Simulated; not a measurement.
# CuCl2 (I4/mmm): equation of state

Aim: energy against volume of CuCl2 in PBEsol, for its equilibrium volume and stiffness.

Program: an electronic-structure code. These are calculated values, not measurements. Logs are shortened: lines on timing, memory, paths and dates and some standing lists are left out, and cuts for length are marked.

### 1 The crystal as given

The structure is tetragonal, space group I4/mmm (No. 139). Conventional cell: a = 4.510 Å, b = 4.510 Å, c = 13.720 Å, α = 90.00°, β = 90.00°, γ = 90.00°. Around Cu (site symmetry 4/mmm) lie 4 Cl at 2.25 Å. Cl (site symmetry mmm) is surrounded by 2 Cu at 2.25 Å.

Measurements of this composition are mostly on another form, of space group No. 12.

### 2 Equation of state, PBEsol

Potentials or basis: all-electron LAPW, scalar-relativistic.

No new run: the results of the series are fitted here.

Results:

```
Equilibrium volume                        : 44.69 Å³/atom
Bulk modulus at fixed shape and positions : 25 GPa
Pressure derivative of the bulk modulus   : 4.9
```

Energy against volume, from the lowest point:
| volume (Å³/atom) | energy (meV/atom) |
| --- | --- |
| 43.714 | 1.72 |
| 44.644 | 0.00 |
| 45.574 | 1.33 |
| 46.505 | 5.35 |
| 47.435 | 11.76 |
| 48.365 | 20.29 |
| 49.295 | 30.68 |

Caveat: the cell was scaled at fixed shape and fractional positions, which overstates the stiffness of a crystal with free parameters, most of all of layers and chains; the run has no spin polarisation.

The PBEsol equation of state behind this (3 atoms in its input) needed 4.2 min of wall time on 2 threads of Arm Neoverse V1. The host was shared, and the program was a development build.
